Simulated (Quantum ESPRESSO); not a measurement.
Set up this calculation in Quantum ESPRESSO 7.5, as the native input.

```yaml
Task: single point
Functional: PBEsol
Potentials_or_basis: GBRV 1.5 PBEsol
Cutoff: 762 eV
Density_cutoff: 6095 eV
k_mesh: 10 × 10 × 10
Occupations: fermi-dirac, width 0.05 eV
Spin: no spin polarisation
Mixing_beta: 0.5
Most_SCF_iterations: 120
SCF_threshold: 6e-10 Ry
```

Crystal: CuF2.

```xyz
3
Lattice="-1.8664 1.8664 5.9669 1.8664 -1.8664 5.9669 1.8664 1.8664 -5.9669" Properties=species:S:1:pos:R:3 pbc="T T T"
Cu    0.0000    0.0000    0.0000
F     1.8664    0.0000    0.0000
F     0.0000    1.8664    0.0000
```

The cell comes from a database or a generator and needn't be the stable form of this composition.

These files were run (other wordings do the same):

pw.in

```
&CONTROL
  calculation = 'scf'
  prefix = 'pwscf'
  outdir = './tmp'
  pseudo_dir = './pseudo'
  tprnfor = .true.
  tstress = .true.
  disk_io = 'low'
/
&SYSTEM
  ibrav = 0
  celldm(1) = 8
  nat = 3
  ntyp = 2
  ecutwfc = 56
  ecutrho = 448
  nbnd = 24
  occupations = 'smearing'
  smearing = 'fd'
  degauss = 0.00367493
/
&ELECTRONS
  conv_thr = 6d-10
  electron_maxstep = 120
  mixing_beta = 0.5
/
ATOMIC_SPECIES
Cu    63.5460 cu_pbesol_v1.2.uspp.F.UPF
F     18.9984 f_pbesol_v1.4.uspp.F.UPF
CELL_PARAMETERS alat
 -0.4408728686594   0.4408728686594   1.4094831743174
  0.4408728686594  -0.4408728686594   1.4094831743174
  0.4408728686594   0.4408728686594  -1.4094831743174
ATOMIC_POSITIONS crystal
Cu     0.0000000000    0.0000000000    0.0000000000
F      0.0000000000    0.5000000000    0.5000000000
F      0.5000000000    0.0000000000    0.5000000000
K_POINTS automatic
10 10 10 0 0 0
```

pp_density.in

```
&INPUTPP
  prefix = 'pwscf'
  outdir = './tmp'
  filplot = 'density.dat'
  plot_num = 0
/
&PLOT
  nfile = 1
  filepp(1) = 'density.dat'
  iflag = 3
  output_format = 6
  fileout = 'density.cube'
/
```

pp_potential.in

```
&INPUTPP
  prefix = 'pwscf'
  outdir = './tmp'
  filplot = 'potential.dat'
  plot_num = 11
/
&PLOT
  nfile = 1
  filepp(1) = 'potential.dat'
  iflag = 3
  output_format = 6
  fileout = 'potential.cube'
/
```

Potentials or basis: GBRV 1.5 PBEsol.

Launch:

```bash
$ OMP_NUM_THREADS=1 mpirun -n 2 pw.x -nk 2 -in pw.in > pw.out
$ OMP_NUM_THREADS=1 mpirun -n 1 pp.x -in pp_density.in > pp_density.out
$ OMP_NUM_THREADS=1 mpirun -n 1 pp.x -in pp_potential.in > pp_potential.out
```

Results of the run:

```json
{
  "Pressure": "-1.1 GPa",
  "Band gap on the k mesh": "none (metal or under the smearing width)"
}
```

Caveat: an odd number of electrons without spin polarisation forces a metal; a magnetic or distorted state may lie lower; the run has no spin polarisation; semilocal functionals often make such compounds metallic where correlation or magnetic order opens a gap, which also shifts bond lengths.

Run time: 2.7 min on 2 MPI ranks on Arm Neoverse V2 (shared host), peak memory 0.66 GiB a rank.
